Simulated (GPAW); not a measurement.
Crystal: WO3.

```xyz
4
Lattice="3.8062 0.0000 0.0000 0.0000 3.8062 0.0000 0.0000 0.0000 3.8062" Properties=species:S:1:pos:R:3 pbc="T T T"
W     0.0000    0.0000    0.0000
O     1.9031    0.0000    0.0000
O     0.0000    1.9031    0.0000
O     0.0000    0.0000    1.9031
```

The cell comes from a database or a generator and needn't be the stable form of this composition.

Base run:

| Quantity | Value |
| --- | --- |
| Program | GPAW 26.7.0 |
| Functional | PBEsol |
| Potentials or basis | PAW data sets generated in the run's folder for this functional |
| Cutoff | 800 eV |
| Basis | pw |
| k mesh | 7 × 7 × 7 |
| Occupations | fermi-dirac, width 0.05 eV |
| Spin | no spin polarisation |
| Hubbard terms | W d U = 3 eV |

Its results: band gap on the k mesh 0.90 eV, indirect (least direct gap 1.92 eV); pressure -0.8 GPa.

Q: The run is repeated on the same cell with these changes: hubbard terms from W d U = 3 eV to W d U = 6 eV. What comes out?

A: Band gap on the k mesh 1.32 eV, indirect (least direct gap 2.39 eV); pressure 0.1 GPa.

Caveats: spin-orbit coupling is left out, which moves the levels of the heavy elements.

A k mesh can miss the band edges.

Cost: of two timed runs behind this (PBEsol+U band structure; inputs of 4 atoms), the shorter needed 66 s of wall time and the longer 72 s, on one thread of Arm Neoverse V2. The hosts were shared with other jobs, which can slow a run.
